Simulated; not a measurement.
# A run on Al₃Ni₅ that went wrong

The input below was meant for crystalline Al₃Ni₅, with PBE, plane waves and PAW.

```yaml
crystal:
  lattice:
    - [3.2778494058, -3.7004715487, 0.0]
    - [3.2778494058, 3.7004715487, 0.0]
    - [0.0, 0.0, 3.72527337]
  atoms:
    - { symbol: Al, position: [0.5, 0.5, 0.0] }
    - { symbol: Al, position: [0.77873701, 0.22126299, 0.5] }
    - { symbol: Al, position: [0.22126299, 0.77873701, 0.5] }
    - { symbol: Ni, position: [0.0, 0.0, 0.0] }
    - { symbol: Ni, position: [0.0, 0.5, 0.0] }
    - { symbol: Ni, position: [0.5, 0.0, 0.0] }
    - { symbol: Ni, position: [0.27589205, 0.27589205, 0.5] }
    - { symbol: Ni, position: [0.72410795, 0.72410795, 0.5] }
basis:
  ecutwfc: 420
kpoints:
  mp_grid: { grid: [8, 8, 10] }
hamiltonian:
  xc: pbe
scf:
  occupations: { method: gaussian, width: 0.1 }
  max_iter: 2
output:
  forces: true
  stress: true
  eigenvalues: true
```

Command:

```bash
dft run input.yaml --threads 2 --pin off --max-ram 5120MiB --backend cpu --events-out ev --progress --plain --runs-dir out
```

Output, shortened (HF is the Harris–Foulkes energy, dr2 the density residual in eV):

```text
Pseudopotential: Al, paw, valence charge 3, recommended cutoff 420 eV (normal)
Pseudopotential: Ni, paw, valence charge 18, recommended cutoff 420 eV (normal)
Crystal: 8 atoms, lattice volume = 90.372 Å³
Basis set: ecut = 420 eV, 1775 PW (Γ), exchange–correlation on 72×72×50 points (8 copies of the dense FFT grid, shifted against one another)
Bands: 60, of which v1, the nominal top of the filled ones, is band 50 counted from 1 (49 counted from 0)
Symmetry: 8 space group operations
Space group: Cmmm (ITA 65), of the structure as read, at distance tolerance 4.5e-5 Å
k-points: 126 of 640
Initial density: superposition of atomic densities, corrected by the library's trained network
SCF iter   1: HF=-30815.552287 eV  Δρ=1.03e-2  dr2=7.48e-2
SCF iter   2: HF=-30815.547965 eV  Δρ=3.38e-3  dr2=1.05e-2
Error: did not converge after 2 iterations: dr2 = 1.05e-2 (threshold 1.00e-7), under the density mixer `msr1`, which `scf.mixing.algorithm: auto` chose by the deck's other keys (type `scf.mixing.algorithm: msr1` to keep it); raise `scf.max_iter`, which need not help a stalled SCF …
```

Question: Which fault does the input hold?
A. Two atoms' positions swapped
B. Too few SCF iterations allowed
C. An atom listed twice
D. A functional's name that the program doesn't know
E. Fixed occupations on a metal

Answer: B. The limit came before the density residual met its threshold. The cure is a higher or no limit.

Fix:

```diff
 scf:
-  max_iter: 2
```

Result of the mended run: a largest force of 0.042 eV/Å, no gap.

Time of the mended run: 59 s on 2 threads of Intel(R) Xeon(R) Processor @ 2.50GHz (Skylake/Cascade Lake), on a shared host, peak memory 0.73 GiB.